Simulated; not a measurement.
LaB2C2

Method: PBE, scalar-relativistic; no spin polarisation; PAW, 420 eV, Γ-centred 6×6×4 mesh, 0.05 eV Gaussian smearing; PAW files: the program's generated set soft_1.

```
La B C
1.0
     3.83216    0.00000    0.00000
     0.00000    3.83216    0.00000
     0.00000    0.00000    8.00338
La B C
2 4 4
Direct
  0.00000 0.00000 0.75000
  0.00000 0.00000 0.25000
  0.50000 0.21745 0.00000
  0.21745 0.50000 0.50000
  0.50000 0.78255 0.00000
  0.78255 0.50000 0.50000
  0.18596 0.50000 0.00000
  0.50000 0.81404 0.50000
  0.81404 0.50000 0.00000
  0.50000 0.18596 0.50000
```

The chain of runs began from a cell as deposited in COD, expanded in volume.

Path: Γ–X–M–Γ–Z–R–A–Z | X–R | M–A, with Γ = (0.000, 0.000, 0.000), X = (0.000, 0.500, 0.000), M = (0.500, 0.500, 0.000), Z = (0.000, 0.000, 0.500), R = (0.000, 0.500, 0.500), A = (0.500, 0.500, 0.500) in reciprocal vectors of the calculation's cell.

**Question.** Is it a metal or an insulator, and if it has a gap, where are the band edges on this path?

**Answer.** A metal: bands cross the Fermi level.

Bands as a text map, energy in eV from the Fermi level (dashes), each leg drawn with the same width:
```
  3.71 |******       * *      ****  ** **   *******      
  3.43 |  *****  * **** *     **    * * **  ***         *
  3.14 | * **  **   **   **   **   *      *   **       * 
  2.86 |* **** *********   ********      **************  
  2.57 |*************************************************
  2.29 |*************************************************
  2.00 | ************** ***  ************** *************
  1.71 |********   ** *****  ***** ** *  ** *******     *
  1.43 | ** *** *    **  * **  ****     *  ********    * 
  1.14 | ***    *    **   *  ** *  *                  *  
  0.86 |***        ** **********         ***         *   
  0.57 |   *   * *            *****              ** *    
  0.29 |    * *   * *       **           ***  ***  *     
  0.00 |*---**----*--*-*---*------*---*-----***----******
 -0.29 |   *  * **   *  * *        * *                   
 -0.57 | **      * *  *  *           * **                
 -0.86 |**      ** *  *** *         *                    
 -1.14 |  **   * ****      *       * * *           ****  
 -1.43 |    *** *           **     ****    ****        **
 -1.71 |       **   *      *  **  *       *    **        
 -2.00 |**         ********** * **      ** *     **      
 -2.29 |***      **    ****  *    * *              *     
 -2.57 |      **     **        *   *    * *         *    
 -2.86 |  **         *        * **       *       **  *   
 -3.14 |    **      *         *      * *    *****     *  
 -3.43 |   **                  *                       * 
 -3.71 |   *  *    *           ** * ***                **
 -4.00 |    *******            ********     *************
        Γ    X    M    Γ    Z    R    A    ZX     RM    A
```

It ran for 24 s on 4 threads of AMD EPYC (Zen 3) (shared host), peak memory 0.69 GiB.

For elements this heavy, spin–orbit coupling would shift levels and gaps; it isn't included here.
